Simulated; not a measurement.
SiS$_{2}$: the gap against volume

SiS$_{2}$, I-42d, a = 5.554 Å, c = 8.697 Å. The structure is a COD entry; whether it is the stable form wasn't checked. The program: r2SCAN, PAW, 500 eV, Γ-centred 6×6×6 mesh on 6 atoms, Gaussian smearing 0.02 eV; no spin polarisation. Shape and atoms are relaxed at each volume; x = ln(V/V0) with V0 = 22.355 Å³/atom. The gap is read at the mesh points alone.

```
      x gap y (eV)
-0.0619       3.221
-0.0305       3.396
 0.0000       3.534
 0.0296       3.660
 0.0583           ?
```

Task: Fit a straight line to the other rows, give the volume deformation potential of the gap and its pressure coefficient, and predict the missing gap. B0 = 28.3 GPa.

Result: Means x = -0.01570, y = 3.4527; Σ(Δx)² = 0.004652, ΣΔxΔy = 0.02221; the slope is their ratio. y = 3.5277 + 4.7744 x. The slope is the deformation potential a = dE_g/d ln V = 4.77 eV, and dE_g/dP = −a/B0 = -169 meV/GPa. With a term in x² added, the coefficient of x becomes 4.420, 7 % less, which shows how far this figure hangs on the form. At x = 0.0583 the fit asked for gives 3.806 eV. The run gave 3.777 eV, so the fit is 0.029 eV too high, 5.2 % of the span of the series, against an rms of 0.010 eV on the fitted rows. The row lies outside the fitted range. With a term in x² added, a fit to the same known rows predicts 3.758 eV, a smaller miss on the other side.

Semilocal functionals give gaps under the measured ones; changes of the gap mostly carry over better.

Wall time of the runs with 6 atoms in the input, where recorded: r2SCAN fixed-volume relaxation (4 runs), 41 to 66 s each; r2SCAN cell relaxation, 63 s. They ran on 2 threads of Arm Neoverse V1. Launch command: `dft run input.yaml --threads 2 --pin off --max-ram 5120MiB --backend cpu --events-out ev --progress --plain --runs-dir out`. The times give a sense of scale, and aren't a controlled comparison. The hosts were shared, and the program was a development build.
